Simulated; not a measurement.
LaGe3Ir:

```xyz
5
Lattice="-2.2236 2.2236 5.0518 2.2236 -2.2236 5.0518 2.2236 2.2236 -5.0518" Properties=species:S:1:pos:R:3 pbc="T T T"
Ir    0.0000    0.0000    2.4124
La    0.0000    0.0000    5.8452
Ge    0.0000    0.0000    0.0049
Ge    0.0000    2.2236    3.4618
Ge    2.2236    0.0000    3.4618
```

The cell is a database's computed one.

Base run:

| Item | Value |
| --- | --- |
| Program | unnamed code |
| Functional | PBEsol |
| Potentials or basis | built-in PAW |
| Cutoff | 420 eV |
| Density cutoff | 1680 eV |
| k mesh | 8 × 8 × 8 |
| Occupations | fermi-dirac, width 0.05 eV |
| Spin | no spin polarisation |

Its results: band gap on the k mesh none (metal or under the smearing width); pressure -2.4 GPa; largest force 0.042 eV/Å.

Problem. The run is repeated on the same cell with these changes: hubbard terms from none to Ir d U = 4 eV, La f U = 4 eV; hubbard projectors from none to ortho-atomic (the default). What comes out?

Solution. Band gap on the k mesh none (metal or under the smearing width); pressure -1.9 GPa; largest force 0.132 eV/Å.

Caveats: the PAW data sets come from PBE, with cores solved anew for the run's functional, which leaves a small shift of forces and pressure; the magnetic or orbital state may not be the lowest (some runs); U without spin polarisation on a metal has little footing (some runs); the U is typed as a test and isn't derived for this compound (some runs).

Not every run made on this cell is shown here.

Wall time of the runs with 5 atoms in the input: PBEsol band structure, 90 s on 2 threads of Arm Neoverse N1; PBEsol+U band structure, 96 s on one thread of Intel Xeon at 2.3 GHz. Launch command of the longer: `dft run input.yaml --threads 1 --pin off --max-ram 3584MiB --backend cpu --events-out ev --progress --plain --runs-dir out`. This isn't a like-for-like benchmark. The hosts were shared, so the times are rough. The program was a development build.
